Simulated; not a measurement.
**HfH2: convergence with smearing width**

HfH2:

```
CELL_PARAMETERS angstrom
-1.73900 1.73900 2.18050
1.73900 -1.73900 2.18050
1.73900 1.73900 -2.18050
ATOMIC_POSITIONS crystal
Hf 0.00000 0.00000 0.00000
H 0.25000 0.75000 0.50000
H 0.75000 0.25000 0.50000
```

- Program: an electronic-structure code
- Task: convergence study
- Functional: PBE
- Potentials or basis: built-in PAW
- Cutoff: 420 eV (not typed: the program's choice for these potentials)
- k mesh: 9 × 9 × 9
- Occupations: gaussian, width 0.3 eV
- Spin: no spin polarisation

These are the settings of the first run; the series varies smearing width, with any setting tied to it.

Hardware: 2 threads of Intel(R) Xeon(R) Processor @ 2.50GHz (Skylake/Cascade Lake), with other jobs on the host.

```csv
smearing width,"energy less the tightest run, at zero smearing (meV/atom)",pressure (GPa),SCF cycles,CPU time (s),peak memory (GiB)
0.3 eV,-0.56,-0.44,6,3.8,0.34
0.2 eV,-0.45,-0.49,6,3.6,0.34
0.15 eV,-0.34,-0.50,6,3.6,0.34
0.1 eV,-0.24,-0.51,6,3.7,0.34
0.05 eV,-0.10,-0.50,6,3.8,0.34
0.025 eV,-0.03,-0.50,6,3.8,0.34
0.01 eV,0.00,-0.51,6,3.9,0.33
0.005 eV,0.00,-0.51,6,3.9,0.34
```

Against the tightest run, the energy stays within 1 meV/atom from 0.3 eV on; the pressure stays within 0.1 GPa from 0.3 eV on. Narrower smearing needs a denser k mesh, so at a fixed mesh the narrowest width isn't the most accurate. The tightest run that finished is the yardstick and may itself not be fully converged.

The run has no spin-orbit coupling, so splittings on Hf are missing.
